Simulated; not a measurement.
# AlGaN2: H interstitial

Level of theory: DFT PBE, scalar-relativistic, plane waves, PAW. (420 eV cutoff, 1×1×1 k-mesh, Gaussian smearing of 0.01 eV, collinear spin in charge 0 alone)

Host crystal, relaxed:

```cif
data_structure
_symmetry_space_group_name_H-M 'P 1'
_symmetry_Int_Tables_number 1
_cell_length_a 3.1722
_cell_length_b 3.1722
_cell_length_c 5.1428
_cell_angle_alpha 90.000
_cell_angle_beta 90.000
_cell_angle_gamma 120.000
_cell_volume 44.82
loop_
_atom_site_label
_atom_site_type_symbol
_atom_site_fract_x
_atom_site_fract_y
_atom_site_fract_z
_atom_site_occupancy
Al1 Al 0.00000 0.00000 0.99930 1
Ga1 Ga 0.66667 0.33333 0.49727 1
N1 N 0.66667 0.33333 0.11166 1
N2 N 0.00000 0.00000 0.62817 1
```

Supercell of 72 atoms, rows in host cell vectors: 3 0 0; 0 3 0; 0 0 2. Atoms relax at the host's cell, keeping the symmetry that the supercell leaves at the site. The cell is small, so energies carry finite-size errors of tenths of an eV. The zone centre alone is far too coarse a mesh for this cell, so the numbers show that error and aren't the defect's converged properties. The host's Kohn–Sham gap is 2.69 eV.

Defect: H interstitial, charge -1.

Command:

```bash
dft run input.yaml --threads 4 --pin off --max-ram 8192MiB --backend cpu --events-out ev --progress --plain --runs-dir out
```

The input:

```yaml
crystal:
  lattice:
    - [9.5166624116, -1.0e-10, 0.0]
    - [-4.7583312057, 8.2416714077, 0.0]
    - [0.0, 0.0, 10.2855511544]
  atoms:
    - { symbol: Al, position: [0.3337992956, 0.3334326033, 0.500990473] }
    - { symbol: Al, position: [0.3339737711, 0.3335210531, 0.9986176752] }
    - { symbol: Al, position: [0.3331399275, 0.6662798549, 0.499197173] }
    - { symbol: Al, position: [0.3340514708, 0.6681029417, 0.9987592025] }
    - { symbol: Al, position: [0.3331415349, -9.18452e-05, 0.4992183513] }
    - { symbol: Al, position: [0.3340602713, -0.0010093793, 0.9987642728] }
    - { symbol: Al, position: [0.6666443206, 0.3332886412, 0.4994653331] }
    - { symbol: Al, position: [0.6664964166, 0.3329928332, 0.9996846065] }
    - { symbol: Al, position: [0.6666529424, 0.6664098949, 0.4994618644] }
    - { symbol: Al, position: [0.6664968038, 0.6665568893, 0.9996949367] }
    - { symbol: Al, position: [0.6667666198, -9.18452e-05, 0.4992183513] }
    - { symbol: Al, position: [0.6649303494, -0.0010093793, 0.9987642728] }
    - { symbol: Al, position: [-0.0003666923, 0.3334326033, 0.500990473] }
    - { symbol: Al, position: [-0.000452718, 0.3335210531, 0.9986176752] }
    - { symbol: Al, position: [-0.0002430475, 0.6664098949, 0.4994618644] }
    - { symbol: Al, position: [6.00855e-05, 0.6665568893, 0.9996949367] }
    - { symbol: Al, position: [-0.0003762975, -0.0007525951, 0.5010099232] }
    - { symbol: Al, position: [-0.0004665062, -0.0009330124, 0.9986119149] }
    - { symbol: Ga, position: [0.221422592, 0.1116115867, 0.249183001] }
    - { symbol: Ga, position: [0.2222669189, 0.1107812107, 0.7486411647] }
    - { symbol: Ga, position: [0.2214221058, 0.4428442117, 0.2491236275] }
    - { symbol: Ga, position: [0.2222703867, 0.4445407735, 0.7486127995] }
    - { symbol: Ga, position: [0.2220794969, 0.7775543781, 0.2484181557] }
    - { symbol: Ga, position: [0.2220060811, 0.7775332367, 0.7477888454] }
    - { symbol: Ga, position: [0.5554782817, 0.1109565635, 0.2484128605] }
    - { symbol: Ga, position: [0.5555192786, 0.1110385573, 0.7477911607] }
    - { symbol: Ga, position: [0.5560332489, 0.4445445324, 0.2487003758] }
    - { symbol: Ga, position: [0.5559502261, 0.4445023412, 0.7486283262] }
    - { symbol: Ga, position: [0.5554748812, 0.7775543781, 0.2484181557] }
    - { symbol: Ga, position: [0.5555271556, 0.7775332367, 0.7477888454] }
    - { symbol: Ga, position: [0.8901889947, 0.1116115867, 0.249183001] }
    - { symbol: Ga, position: [0.8885142918, 0.1107812107, 0.7486411647] }
    - { symbol: Ga, position: [0.8885112835, 0.4445445324, 0.2487003758] }
    - { symbol: Ga, position: [0.8885521151, 0.4445023412, 0.7486283262] }
    - { symbol: Ga, position: [0.888517149, 0.777034298, 0.2486983234] }
    - { symbol: Ga, position: [0.8885486942, 0.7770973885, 0.748632725] }
    - { symbol: "N", position: [0.2230915952, 0.1099625792, 0.0530382407] }
    - { symbol: "N", position: [0.22220051, 0.1108604755, 0.5557294491] }
    - { symbol: "N", position: [0.2231059308, 0.4462118616, 0.0530277669] }
    - { symbol: "N", position: [0.2221968048, 0.4443936096, 0.5557211689] }
    - { symbol: "N", position: [0.2222502559, 0.7776613857, 0.0551460768] }
    - { symbol: "N", position: [0.222098438, 0.7775774278, 0.5547372192] }
    - { symbol: "N", position: [0.5553981864, 0.1107963729, 0.0551437829] }
    - { symbol: "N", position: [0.5554741748, 0.1109483496, 0.5547429608] }
    - { symbol: "N", position: [0.5555069409, 0.444280547, 0.055335351] }
    - { symbol: "N", position: [0.5560554618, 0.4445524957, 0.5558632756] }
    - { symbol: "N", position: [0.5554111298, 0.7776613857, 0.0551460768] }
    - { symbol: "N", position: [0.5554789898, 0.7775774278, 0.5547372192] }
    - { symbol: "N", position: [0.886870984, 0.1099625792, 0.0530382407] }
    - { symbol: "N", position: [0.8886599655, 0.1108604755, 0.5557294491] }
    - { symbol: "N", position: [0.8887736061, 0.444280547, 0.055335351] }
    - { symbol: "N", position: [0.8884970339, 0.4445524957, 0.5558632756] }
    - { symbol: "N", position: [0.8887762464, 0.7775524928, 0.0553396544] }
    - { symbol: "N", position: [0.8884978156, 0.7769956312, 0.5558767914] }
    - { symbol: "N", position: [0.3360206857, 0.3345383822, 0.3162800089] }
    - { symbol: "N", position: [0.3334692306, 0.3332638723, 0.8135301613] }
    - { symbol: "N", position: [0.333017013, 0.666034026, 0.3136842588] }
    - { symbol: "N", position: [0.3334919572, 0.6669839144, 0.8134698387] }
    - { symbol: "N", position: [0.3330188926, 2.09467e-05, 0.3136888555] }
    - { symbol: "N", position: [0.3334852038, -0.0004388387, 0.8134773707] }
    - { symbol: "N", position: [0.6665654335, 0.333130867, 0.3140103853] }
    - { symbol: "N", position: [0.6664522833, 0.3329045667, 0.8142637724] }
    - { symbol: "N", position: [0.6665666943, 0.6664795528, 0.3140111517] }
    - { symbol: "N", position: [0.6664543817, 0.6665982628, 0.8142773203] }
    - { symbol: "N", position: [0.6670020541, 2.09467e-05, 0.3136888555] }
    - { symbol: "N", position: [0.6660759575, -0.0004388387, 0.8134773707] }
    - { symbol: "N", position: [-0.0014823034, 0.3345383822, 0.3162800089] }
    - { symbol: "N", position: [-0.0002053583, 0.3332638723, 0.8135301613] }
    - { symbol: "N", position: [-8.71415e-05, 0.6664795528, 0.3140111517] }
    - { symbol: "N", position: [0.0001438811, 0.6665982628, 0.8142773203] }
    - { symbol: "N", position: [-0.0014968621, -0.0029937243, 0.3163269176] }
    - { symbol: "N", position: [-0.0002154511, -0.0004309023, 0.8135304299] }
    - { symbol: H, position: [0.1109543148, 0.2219086296, 0.1638521979] }
  host:
    lattice:
      - [3.1722208039, 0.0, 0.0]
      - [-1.5861104019, 2.7472238026, 0.0]
      - [0.0, 0.0, 5.1427755772]
    atoms:
      - { symbol: Al, position: [0.0, 0.0, 0.9992953879] }
      - { symbol: Ga, position: [0.6666666667, 0.3333333333, 0.4972710442] }
      - { symbol: "N", position: [0.6666666667, 0.3333333333, 0.1116634289] }
      - { symbol: "N", position: [0.0, 0.0, 0.628170149] }
total_charge: -1
basis:
  ecutwfc: 420
  xc_grid: 2
kpoints:
  mp_grid: { grid: [1, 1, 1], shift: [0.0, 0.0, 0.0] }
hamiltonian:
  xc: pbe
scf:
  occupations: { method: gaussian, width: 0.01 }
output:
  forces: true
  stress: false
  eigenvalues: true
  charged_corrections:
    defect_position: [0.10416667, 0.20833333, 0.14583333]
    epsilon: [[9.311, 0.0, 0.0], [0.0, 9.311, 0.0], [0.0, 0.0, 10.5141]]
relax:
  adjacent_minimum: "off"
  f_tol: 0.025
  max_steps: 45
```

From the output:

```
Warning: RAYON_NUM_THREADS=4 ignored (pool sized by the plan → 4); use --threads N
Crystal: 73 atoms, lattice volume = 806.729 Å³
Basis set: ecut = 420 eV, 15827 PW (Γ), exchange–correlation on 128×128×144 points (8 copies of the dense FFT grid, shifted against one another)
Bands: 308, of which v1, the nominal top of the filled ones, is band 235 counted from 1 (234 counted from 0)
Symmetry: 2 space group operations
Space group: Cm (ITA 8), of the structure as read, at distance tolerance 9.3e-5 Å
k-points: 1
relax step   1: F+E_penalty+E_count = -91657.01542751 eV  Δ(F+E_penalty+E_count) = +0.000e0 eV  max|allowed force component| = 1.393e0 eV/Å  Δτ_max = 0.0000 Å
relax step   2: F+E_penalty+E_count = -91657.47681502 eV  Δ(F+E_penalty+E_count) = -4.614e-1 eV  max|allowed force component| = 6.759e-1 eV/Å  Δτ_max = 0.1967 Å
relax step   3: F+E_penalty+E_count = -91657.54416906 eV  Δ(F+E_penalty+E_count) = -6.735e-2 eV  max|allowed force component| = 4.285e-1 eV/Å  Δτ_max = 0.0665 Å
relax step   4: F+E_penalty+E_count = -91657.57803266 eV  Δ(F+E_penalty+E_count) = -3.386e-2 eV  max|allowed force component| = 3.458e-2 eV/Å  Δτ_max = 0.0460 Å
relax step   5: F+E_penalty+E_count = -91657.57803280 eV  Δ(F+E_penalty+E_count) = -1.366e-7 eV  max|allowed force component| = 3.484e-2 eV/Å  Δτ_max = 0.0000 Å
relax step   6: F+E_penalty+E_count = -91657.57856629 eV  Δ(F+E_penalty+E_count) = -5.335e-4 eV  max|allowed force component| = 1.458e-2 eV/Å  Δτ_max = 0.0028 Å
SCF converged after 6 iterations
Free energy (F): -91657.578566 eV
E sigma→0 (E₀):  -91657.578566 eV
Fermi energy:    10.186401 eV
```

The relaxation gained 0.56 eV in 6 steps. It took 22 s on 4 threads of INTEL(R) XEON(R) PLATINUM 8581C CPU @ 2.30GHz (Emerald Rapids), on a shared host, peak memory 1.2 GiB.